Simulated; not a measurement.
# FeS: one crystal by all-electron and frozen-core methods

Aim: solve FeS at one geometry with full-potential LAPW, PAW on the default files and datasets made for this crystal, and see where they agree.

Computed with an electronic-structure code (DFT PBE, scalar-relativistic, unless a step's input says otherwise).

### 1 Starting point

It takes space group P6_3/mmc (No. 194, hexagonal). Conventional cell: a = 3.430 Å, b = 3.430 Å, c = 5.790 Å, α = 90.00°, β = 90.00°, γ = 120.00°. Fe (site symmetry -3m) is surrounded by 6 S at 2.45 Å. S (site symmetry -6m2) is surrounded by 6 Fe at 2.45 Å.

Coordinates:

```
CELL_PARAMETERS angstrom
3.43000 0.00000 0.00000
-1.71500 2.97047 0.00000
0.00000 0.00000 5.79000
ATOMIC_POSITIONS crystal
Fe 0.00000 0.00000 0.00000
Fe 0.00000 0.00000 0.50000
S 0.33333 0.66667 0.25000
S 0.66667 0.33333 0.75000
```

The geometry is a database entry used as it stands. It may stem from high pressure or temperature, or be incomplete, so it serves as a test cell.

Atoms are numbered in the order of the input: Fe1, Fe2, S3, S4.

### 2 Full-potential LAPW

Input file input.yaml:

```yaml
crystal:
  lattice:
    - [3.4300012406, 0.0, 0.0]
    - [-1.7150006203, 2.9704682094, 0.0]
    - [0.0, 0.0, 5.79]
  atoms:
    - { symbol: Fe, position: [0.0, 0.0, 0.0], spin: 3.0 }
    - { symbol: Fe, position: [0.0, 0.0, 0.5], spin: 3.0 }
    - { symbol: S, position: [0.3333333333, 0.6666666667, 0.25] }
    - { symbol: S, position: [0.6666666667, 0.3333333333, 0.75] }
magnetization:
  spin_polarized: true
kpoints:
  mp_grid: { grid: [11, 11, 6] }
  band_path:
    path:
      - [0.0, 0.0, 0.0]
      - [0.5, 0.0, 0.0]
      - [0.3333333333, 0.3333333333, 0.0]
      - [0.0, 0.0, 0.0]
      - [0.0, 0.0, 0.5]
      - [0.5, 0.0, 0.5]
      - [0.3333333333, 0.3333333333, 0.5]
      - [0.0, 0.0, 0.5]
      - [0.5, 0.0, 0.5]
    npoints: 8
scf:
  occupations: { method: fermi_dirac, width: 0.05 }
hamiltonian:
  xc: pbe
  pseudopotentials: { kind: all_electron, lapw: { basis_error: 0.0005 } }
output:
  forces: true
  stress: true
  eigenvalues: true
  populations: true
  dos: { projected: true, de: 0.2, e_range: [-14, 8] }
```

Log:

```text
Fe: projections on atomic orbitals take those of the free atom 1s2 2s2 2p6 3s2 3p6 3d6 4s2, of charge +0.00 (hamiltonian.pseudopotentials.projection_atoms)
S: projections on atomic orbitals take those of the free atom 1s2 2s2 2p6 3s2 3p4, of charge +0.00 (hamiltonian.pseudopotentials.projection_atoms)
LAPW: plane waves up to 8.406 Å⁻¹, error target 5.0e-4 eV per atom; small_component_spin mean_spin; S in spheres of 1.096 Å, 14 of its electrons in bands, Dirac shells []; Fe in spheres of 1.357 Å, 16 of its electrons in bands, Dirac shells []
Engine: dft
Pseudopotentials: kind: all_electron
Pseudopotential: Fe, LAPW, valence charge 16, Koelling and Harmon's equation, gaussian nucleus
Pseudopotential: S, LAPW, valence charge 14, Koelling and Harmon's equation, gaussian nucleus
Functional definition: PBE
  parameter kappa = 0.804
  parameter beta = 0.06672455060314922
  exchange = pbe_x(kappa = kappa, mu = beta*pi^2/3)
  correlation = pbe_c(beta = beta)
Crystal: 4 atoms, lattice volume = 58.993 Å³
Basis set: ecut = 269.2420067601862 eV, 585 PW (Γ), exchange–correlation at level 2
Bands: 40, of which v1, the nominal top of the filled ones, is band 30 counted from 1 (29 counted from 0)
Symmetry: 24 space group operations
Space group: P63/mmc (ITA 194), of the structure as read, at distance tolerance 3.9e-5 Å
Magnetic group: BNS 194.263 (UNI 1493), of the structure as read, at distance tolerance 3.9e-5 Å
k-points: 64 of 726
Non-local potential: Fe, projectors of the file, none
Non-local potential: S, projectors of the file, none
Initial density: superposition of atomic densities (chi_scale 0.1, normalization cell, long waves kept (reshape's long-wave potential 0.00 eV rms))
Starting moments: Σ|m| = 6 μB on 2 of 4 sites
Initial wavefunctions: plane waves of lowest kinetic energy (no species holds an atomic orbital)
Functional: x = pbe(κ = 0.804, μ = 0.2195149727645171), c = pbe(β = 0.06672455060314922)
iter 1 solved again at ethr=3.99e-4 eV; its pass at ethr=1.00e-1 eV (dr2=2.40e-1 eV) is discarded
SCF iter   1: F=—  HF=-90994.216554 eV  |F-HF|=—  |Δ(HF+E_count)|=         —  Δρ=1.07e-2 (↑1.07e-2 ↓9.61e-3)  dr2=2.40e-1  dr2_m=7.02e-3  M=6.014 μB ∫|m|=6.028 μB  β_m=0.30  ethr=3.99e-4  ⟨swp⟩=2.9  Hψ=34390  notcnv=0
Mixer restart at iter 1: flushing history
preconditioner: auto → Kerker (q_TF=auto, 2.736 Å⁻¹)  [metal: Δε(μ)=0.000 eV  Ē_g=9.153 eV  σ=0.050 eV  W_gap=0.00  n_scr=22 (ndim 8)  ℏωp=25.6 eV  f_vac=0.000  D(μ)=5.47/eV (n_scr^D=66)]
spin=Collinear: Kerker preconditioning applied to the charge; magnetization (m = ρ↑ − ρ↓) channel mixes plain (no charge-response kernel on spin).
SCF iter   2: F=—  HF=-90994.258723 eV  |F-HF|=—  |Δ(HF+E_count)|=   4.22e-2  Δρ=9.60e-3 (↑9.60e-3 ↓8.09e-3)  dr2=1.90e-1  dr2_m=5.93e-3  M=6.129 μB ∫|m|=6.151 μB  β_m=0.43  ethr=3.99e-4  ⟨swp⟩=2.0  Hψ=14946  notcnv=0
SCF iter   3: F=—  HF=-90994.257367 eV  |F-HF|=—  |Δ(HF+E_count)|=   1.36e-3  Δρ=6.40e-3 (↑6.40e-3 ↓5.68e-3)  dr2=9.68e-2  dr2_m=2.16e-3  M=6.000 μB ∫|m|=6.035 μB  β_m=0.56  ethr=3.17e-4  ⟨swp⟩=2.0  Hψ=14239  notcnv=0
SCF iter   4: F=—  HF=-90994.286199 eV  |F-HF|=—  |Δ(HF+E_count)|=   2.88e-2  Δρ=3.84e-3 (↑2.81e-3 ↓3.84e-3)  dr2=2.41e-2  dr2_m=2.48e-3  M=5.859 μB ∫|m|=5.915 μB  β_m=0.45  ethr=1.61e-4  ⟨swp⟩=2.0  Hψ=14624  notcnv=0
SCF iter   5: F=—  HF=-90994.292420 eV  |F-HF|=—  |Δ(HF+E_count)|=   6.22e-3  Δρ=1.62e-3 (↑1.62e-3 ↓1.62e-3)  dr2=7.79e-3  dr2_m=2.16e-4  M=5.808 μB ∫|m|=5.867 μB  β_m=0.77  ethr=4.01e-5  ⟨swp⟩=2.0  Hψ=13851  notcnv=0
iter 6 solved again at ethr=2.47e-7 eV; its pass at ethr=1.30e-5 eV (dr2=1.48e-4 eV) is discarded
SCF iter   6: F=—  HF=-90994.296600 eV  |F-HF|=—  |Δ(HF+E_count)|=         —  Δρ=2.37e-4 (↑2.27e-4 ↓2.37e-4)  dr2=1.48e-4  dr2_m=3.60e-6  M=5.716 μB ∫|m|=5.780 μB  β_m=0.88  ethr=2.47e-7  ⟨swp⟩=2.0  Hψ=24357  notcnv=0
the basis was enlarged: its passes take 18.0 MiB over the memory plan, 2 of 2 planned eigensolver slots
SCF iter   7: F=—  HF=-90994.296908 eV  |F-HF|=—  |Δ(HF+E_count)|=   3.08e-4  Δρ=1.25e-4 (↑1.25e-4 ↓8.83e-5)  dr2=2.37e-5  dr2_m=2.44e-6  M=5.706 μB ∫|m|=5.769 μB  β_m=0.94  ethr=2.47e-7  ⟨swp⟩=3.0  Hψ=14516  notcnv=0
SCF iter   8: F=—  HF=-90994.296926 eV  |F-HF|=—  |Δ(HF+E_count)|=   1.78e-5  Δρ=3.48e-5 (↑3.48e-5 ↓2.69e-5)  dr2=2.02e-6  dr2_m=1.55e-7  M=5.709 μB ∫|m|=5.772 μB  β_m=0.97  ethr=3.95e-8  ⟨swp⟩=2.8  Hψ=14084  notcnv=0
SCF iter   9: F=—  HF=-90994.296927 eV  |F-HF|=—  |Δ(HF+E_count)|=   1.40e-6  Δρ=1.33e-5 (↑1.33e-5 ↓9.35e-6)  dr2=2.84e-7  dr2_m=2.55e-8  M=5.711 μB ∫|m|=5.774 μB  β_m=0.97  ethr=3.37e-9  ⟨swp⟩=2.5  Hψ=13975  notcnv=0
SCF iter  10: F=—  HF=-90994.296927 eV  |F-HF|=—  |Δ(HF+E_count)|=   7.64e-8  Δρ=3.45e-6 (↑3.25e-6 ↓3.45e-6)  dr2=3.52e-8  dr2_m=2.35e-10  M=5.711 μB ∫|m|=5.774 μB  β_m=0.98  ethr=4.73e-10  ⟨swp⟩=2.5  Hψ=14138  notcnv=0
SCF iter  11: F=-90994.296927 eV  HF=-90994.296927 eV  |F-HF|=1.40e-9  |Δ(HF+E_count)|=   1.66e-8  Δρ=1.35e-6 (↑8.88e-7 ↓1.35e-6)  dr2=2.28e-9  dr2_m=2.72e-10  M=5.711 μB ∫|m|=5.774 μB  ethr=5.87e-11  ⟨swp⟩=3.0  Hψ=14791  notcnv=0
SCF 1 converged in 11 iterations: F = -90994.296927 eV  dr2 = 2.28e-9
WARN: an SCF from antiferromagnetic starting moments (-3.00, 3.00, 0.00, 0.00 Bohr magnetons, atom by atom) was not made, by what the run has read of turns of its moments that order reads lower: the deck asks for what bars it, or types moments that do (magnetization.spin_polarized, in the input reference, names some of the keys), or the run goes by scf.lower_state_search: light, the default, which as a rule tries one only behind a close that has lost an order of both signs, or on which an open d or half-filled 4f shell of a PAW file has lost a moment that was set nearer to Hund's than to what is left; or, under a Hubbard U, one that names an f shell that the input leaves bare beside given moments, or a larger moment for a shell of low spin that is given one. standard, with a start from the atoms, tries one behind each close (in a relaxation, ahead of its steps or at their end). To set out from that order, type those moments (crystal.atoms[].spin; where shells were raised to Hund's moment, beside crystal.symmetry.detect: false) under scf.lower_state_search: light. The bands of the close that named these starting moments, or of the one ahead of a search that led to it (under cold or Methfessel-Paxton smearing those of the Gaussian ahead of it) read a cost of -271.63 meV for the turn to them, carried on from a small turn (-271.63 by the pairs of d shells alone)
NSCF: frozen V_eff on 65 k-points
SCF converged after 11 iterations
Magnetization: 5.7109 μB (32.8554 up, 27.1446 down)
Absolute magnetization: 5.7743 μB (∫|ρ↑−ρ↓|)
Spin contamination: 0.0923 ħ² per cell (⟨S²⟩ above its minimum at these occupations)
Per-site moments (μB) at R_I (Å): [(2.752987141734586, 1.357113955430114), (2.752987141734586, 1.357113955430114), (0.09932474363570964, 1.0958214780643052), (0.09932474363570964, 1.0958214780643052)]
Free energy (F): -90994.296927 eV
Harris-Foulkes:  -90994.296927 eV  (|F-HF|=1.40e-9)
Internal energy: -90994.255376 eV  (E = F + TS)
E sigma→0 (E₀):  -90994.276152 eV
Entropy (-TS):   -0.041551 eV (-10.388 meV/atom)
Fermi energy:    13.076389 eV
--- Per-component energies (eV) ---
  E_band       = -2980.103825
  E_kinetic    = 92035.994915
  E_xc         = -4442.169272
  E_electrostatic = -178588.081020  (all electrons and nuclei)
  E_smearing   = -0.041551  (= −TS)
  E_closure    = 0.000000  (closes the sum)
  E_atoms      = -90967.174112  (free atoms, spherical and without spin; not in F)
  Σ components = -90994.296927   (vs F -90994.296927, Δ=0.00e0)
  Basis errors (estimates in eV, not in F): energy 2.1e-4 per atom: plane waves 1.8e-4 (9.9e-5 summed), levels above the bands 2.8e-72, relativity 1.1e-8, radial functions 2.5e-5, core shells 1.8e-10; eigenvalues (radial functions only) 6.5e-7; not estimated: angular momenta, meshes, grids; target (lapw.basis_error) 5.0e-4; muffin-tin radii S 1.096 Å, Fe 1.357 Å
--- Forces (eV/Å), atoms counted from 1 ---
  atom   1  Fe    -0.00000000     0.00000000     0.00000000
  atom   2  Fe    -0.00000000    -0.00000000     0.00000000
  atom   3  S      0.00000000     0.00000000     0.00000000
  atom   4  S     -0.00000000    -0.00000000     0.00000000
  max |Σ_I F_I| component: 5.78e-19 eV/Å
--- Stress (GPa, compression-positive) ---
       -5.279591      -0.000000       0.000000
        0.000000      -5.279591       0.000000
        0.000000       0.000000      -5.330058
  P = ⅓ Tr σ = -5.2964 GPa (-52.964 kbar)
--- Band table (eV; the first three rows and the last of 128) ---
  k-point 0 ↑: bands = ["-193.4283", "-193.4283", "-138.2145", "-138.2145", "-138.2145", "-138.2145", "-138.2116", "-138.2116", "-75.6983", "-75.6944", "-41.7929", "-41.7619", "-41.7619", "-41.7573", "-41.7573", "-41.7420", "-2.3997", "-0.7034", "5.2850", "8.1025", "8.1025", "9.2002", "9.9758", "9.9758", "10.1785", "10.1785", "10.9388", "10.9388", "11.2050", "11.4708", "11.4708", "11.5394", "14.1158", "14.1158", "16.5580", "16.9003", "19.9353", "19.9353", "22.0119", "23.3517"]
  k-point 1 ↑: bands = ["-193.4283", "-193.4283", "-138.2145", "-138.2145", "-138.2145", "-138.2145", "-138.2116", "-138.2116", "-75.6981", "-75.6947", "-41.7895", "-41.7616", "-41.7616", "-41.7576", "-41.7576", "-41.7454", "-2.3152", "-0.8658", "5.5932", "8.1786", "8.1786", "9.0957", "9.7180", "9.7180", "10.2172", "10.2172", "10.8166", "10.8166", "10.8983", "11.4075", "11.8515", "11.8515", "14.0028", "14.0028", "17.0321", "17.0918", "20.0084", "20.0084", "21.5211", "22.2953"]
  k-point 2 ↑: bands = ["-193.4283", "-193.4283", "-138.2145", "-138.2145", "-138.2145", "-138.2145", "-138.2116", "-138.2116", "-75.6974", "-75.6954", "-41.7802", "-41.7608", "-41.7608", "-41.7584", "-41.7584", "-41.7548", "-2.0705", "-1.2541", "6.4034", "8.4032", "8.4032", "8.5275", "9.2283", "9.2283", "10.3257", "10.3257", "10.5953", "10.6539", "10.6539", "11.0874", "12.5077", "12.5077", "13.6712", "13.6712", "17.5854", "17.9178", "20.2438", "20.2438", "20.8194", "21.3595"]
  k-point 63 ↓: bands = ["-193.3964", "-193.3964", "-138.1756", "-138.1756", "-138.1756", "-138.1756", "-138.1729", "-138.1729", "-72.6464", "-72.6464", "-38.8004", "-38.8004", "-38.7846", "-38.7846", "-38.7824", "-38.7824", "-0.1642", "-0.1642", "6.8516", "6.8516", "7.6237", "7.6237", "9.1014", "9.1014", "12.4812", "12.4812", "13.3203", "13.3203", "13.5668", "13.5668", "13.8145", "13.8145", "15.6321", "15.6321", "18.0566", "18.0566", "19.3199", "19.3199", "21.8043", "21.8043"]
--- Löwdin populations: 4 sites ---
  site symbol       q [e]    m [muB]
     0     Fe     25.2386     2.7113
     1     Fe     25.2386     2.7113
     2      S     16.5552     0.1694
     3      S     16.5552     0.1694
  spilling = 0.004908 (of n_electrons = 84.000000)
```

Caution: the run may have ended on a state that is not the lowest.

Wall time 2.2 min (1 thread, shared host).

This run gives: pressure -5.30 GPa; no gap; spin moments Fe1 2.75, S3 0.10 μB.

At the corners of the path, spin up (eV, zero at the Fermi level):

```
point  band 29  band 30  band 31  band 32  band 33  band 34  band 35
    Γ    -1.87    -1.61    -1.61    -1.54     1.04     1.04     3.48
    M    -2.23    -2.06    -2.02    -1.28     0.03     1.08     4.09
    K    -2.36    -2.13    -1.15    -1.15    -0.64    -0.64     2.39
    Γ    -1.87    -1.61    -1.61    -1.54     1.04     1.04     3.48
    A    -2.33    -2.33     0.07     0.07     0.07     0.07     5.03
    L    -2.11    -2.11    -0.69    -0.69    -0.19    -0.19     2.94
    H    -2.12    -2.12    -1.75    -1.75     0.73     0.73     4.66
    A    -2.33    -2.33     0.07     0.07     0.07     0.07     5.03
    L    -2.11    -2.11    -0.69    -0.69    -0.19    -0.19     2.94
```

Levels at the path's labelled points, spin down, in eV from the Fermi level:

```
point  band 25  band 26  band 27  band 28  band 29  band 30  band 31
    Γ    -1.46    -0.89    -0.89    -0.59    -0.59     0.22     0.22
    M    -1.81    -0.53     0.02     0.23     0.42     0.42     0.88
    K    -0.23    -0.18    -0.18     0.04     0.04     0.66     1.23
    Γ    -1.46    -0.89    -0.89    -0.59    -0.59     0.22     0.22
    A    -0.47    -0.47    -0.47    -0.47    -0.06    -0.06     1.68
    L    -1.02    -1.02     0.32     0.32     0.59     0.59     1.11
    H    -0.57    -0.57     0.22     0.22     0.55     0.55     0.68
    A    -0.47    -0.47    -0.47    -0.47    -0.06    -0.06     1.68
    L    -1.02    -1.02     0.32     0.32     0.59     0.59     1.11
```

States per cell in windows of 1 eV (zero at the Fermi level; grid of 0.20 eV, so sharp peaks spill over the borders):

```
from  to    up  down  Fe 3d  S 3p
 -10  -9  0.00  0.00   0.00  0.00
  -9  -8  0.00  0.00   0.00  0.00
  -8  -7  0.21  0.01   0.03  0.15
  -7  -6  1.32  1.11   0.28  1.74
  -6  -5  1.19  0.84   0.43  1.42
  -5  -4  2.90  1.57   1.56  2.75
  -4  -3  0.88  2.13   1.23  1.71
  -3  -2  4.12  0.32   3.99  0.34
  -2  -1  2.52  0.41   2.29  0.51
  -1   0  1.55  2.42   3.07  0.66
   0   1  1.30  3.72   3.98  0.85
   1   2  0.01  2.27   1.77  0.35
   2   3  0.03  1.20   0.78  0.34
   3   4  0.46  0.13   0.02  0.06
   4   5  0.70  0.61   0.05  0.15
```

(Continued in part 2 of 2.)
